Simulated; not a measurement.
**SrNbO3 under changes of volume**

One of the cells (13.481 Å³/atom); the others are scaled copies at fixed shape and fractional positions:

```
Nb Sr O
1.0
     4.06969    0.00000    0.00000
     0.00000    4.06969    0.00000
     0.00000    0.00000    4.06969
Nb Sr O
1 1 3
Direct
  0.00000 0.00000 0.00000
  0.50000 0.50000 0.50000
  0.50000 0.00000 0.00000
  0.00000 0.00000 0.50000
  0.00000 0.50000 0.00000
```

The cell comes from a database or a generator and needn't be the stable form of this composition.

```yaml
Program: an electronic-structure code
Functional: PBEsol
Potentials_or_basis: all-electron LAPW, scalar-relativistic
Cutoff: 377 eV (chosen from the basis error)
Basis_error_allowed: 0.001 eV/atom
k_mesh: 7 × 7 × 7
Occupations: fermi-dirac, width 0.05 eV
Spin: no spin polarisation
```

```csv
volume (Å³/atom),energy over the lowest point (meV/atom),pressure (GPa)
12.672,3.99,4.5
12.942,0.00,0.3
13.211,2.69,-3.4
13.481,11.34,-6.8
13.750,?,?
14.020,44.08,-12.4
14.290,67.08,-14.8
```

Problem. What does the run at 13.750 Å³/atom give?

Solution. Energy over the lowest point 25.33 meV/atom; pressure -9.8 GPa.

Worked out: A Birch-Murnaghan fit of order 3 (a polynomial in V^(-2/3)) to the other rows has its minimum at 12.96 Å³/atom with B0 = V·E''(V) = 189 GPa and B' = 4.5. It gives 25.31 meV/atom at 13.750 Å³/atom, against the run's 25.33, and -dE/dV = -9.8 GPa, against -9.8.

Energies are extrapolated to zero smearing.

Caveats: an odd number of electrons without spin polarisation forces a metal; a magnetic or distorted state may lie lower.

Time and hardware: 7 timed runs behind this (PBEsol single point; inputs of 5 atoms) needed 9 to 10 s of wall time each (median 10 s), on 4 threads of Arm Neoverse V1. Launch command: `dft run input.yaml --threads 4 --pin off --max-ram 12288MiB --backend cpu --events-out ev --progress --plain --runs-dir out`. The hosts were shared with other jobs. The program was a development build.
